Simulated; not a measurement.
# KCrF3: magnetic states

The task here is to estimate one member of a computed series from the others.

Program: an electronic-structure code. Level of theory: DFT PBE, scalar-relativistic, plane waves, PAW. These are calculated values, not measurements.

## The starting structure

The structure is cubic, space group Pm-3m (No. 221). The conventional cell has a = 4.220 Å, b = 4.220 Å, c = 4.220 Å, α = 90.00°, β = 90.00°, γ = 90.00°. Around K (site symmetry m-3m) lie 12 F at 2.98 Å. Around Cr (site symmetry m-3m) lie 6 F at 2.11 Å. Around F (site symmetry 4/mmm) lie 2 Cr at 2.11 Å and 4 K at 2.98 Å.

As a file:

```
K Cr F
1.0
     4.21964    0.00000    0.00000
     0.00000    4.21964    0.00000
     0.00000    0.00000    4.21964
K Cr F
1 1 3
Direct
  0.50000 0.50000 0.50000
  0.00000 0.00000 0.00000
  0.50000 0.00000 0.00000
  0.00000 0.00000 0.50000
  0.00000 0.50000 0.00000
```

The structure comes from the Materials Project (structure only); it is used as listed.

Set-up of the first run:

File input.yaml:

```yaml
crystal:
  lattice:
    - [4.219636, 0.0, 0.0]
    - [0.0, 4.219636, 0.0]
    - [0.0, 0.0, 4.219636]
  atoms:
    - { symbol: K, position: [0.5, 0.5, 0.5] }
    - { symbol: Cr, position: [0.0, 0.0, 0.0], spin: 3.0 }
    - { symbol: F, position: [0.5, 0.0, 0.0] }
    - { symbol: F, position: [0.0, 0.0, 0.5] }
    - { symbol: F, position: [0.0, 0.5, 0.0] }
basis:
  ecutwfc: 420
kpoints:
  mp_grid: { grid: [4, 4, 4] }
hamiltonian:
  xc: pbe
scf:
  occupations: { method: gaussian, width: 0.1 }
output:
  forces: true
  stress: true
  eigenvalues: true
  populations: true
magnetization:
  spin_polarized: true
```

On the command line:

```
> dft run input.yaml --threads 1 --pin off --max-ram 2560MiB --backend cpu --events-out ev --progress --plain --runs-dir out
```

Steps of the session up to this table: Quick check of gap, pressure and forces; Base run on a denser mesh; Magnetic start: no spin polarisation; Start: ferromagnetic; Start: large parallel starting moments; Magnetic start: antiferromagnetic, doubled cell, propagation vector (0, 0, 1/2); Magnetic start: antiferromagnetic, doubled cell, propagation vector (0, 1/2, 1/2); Start: antiferromagnetic, doubled cell, propagation vector (1/2, 1/2, 1/2); Magnetic start: small parallel starting moments.

One table of the session follows, with a row left open; its other results are not shown here.

It belongs to the step «The magnetic starts in order of energy». 

| start | energy above the lowest (meV/atom) | pressure (GPa) |
| --- | --- | --- |
| ferromagnetic | 0.00 | -1.1 |
| large parallel starting moments | 0.00 | -1.1 |
| small parallel starting moments | 0.00 | -1.1 |
| antiferromagnetic, doubled cell, propagation vector (0, 0, 1/2) | ? | ? |
| antiferromagnetic, doubled cell, propagation vector (0, 1/2, 1/2) | 38.9 | -0.9 |
| antiferromagnetic, doubled cell, propagation vector (1/2, 1/2, 1/2) | 64.1 | -0.7 |
| no spin | 443 | -7.1 |

Q: Estimate the row for antiferromagnetic, doubled cell, propagation vector (0, 0, 1/2) from the others.

**Answer.** energy above the lowest (meV/atom): 16.2; pressure (GPa): -1.0. In the column «energy above the lowest (meV/atom)» it lies between small parallel starting moments (0.00) and antiferromagnetic, doubled cell, propagation vector (0, 1/2, 1/2) (38.9).

Run times: 9 of the runs behind this (PBE single point; inputs of 5 to 10 atoms) took 3.6 to 38 s of wall time each (median 13 s), on one thread of Arm Neoverse V2. The hosts were shared, so the times are rough. The program was a development build.
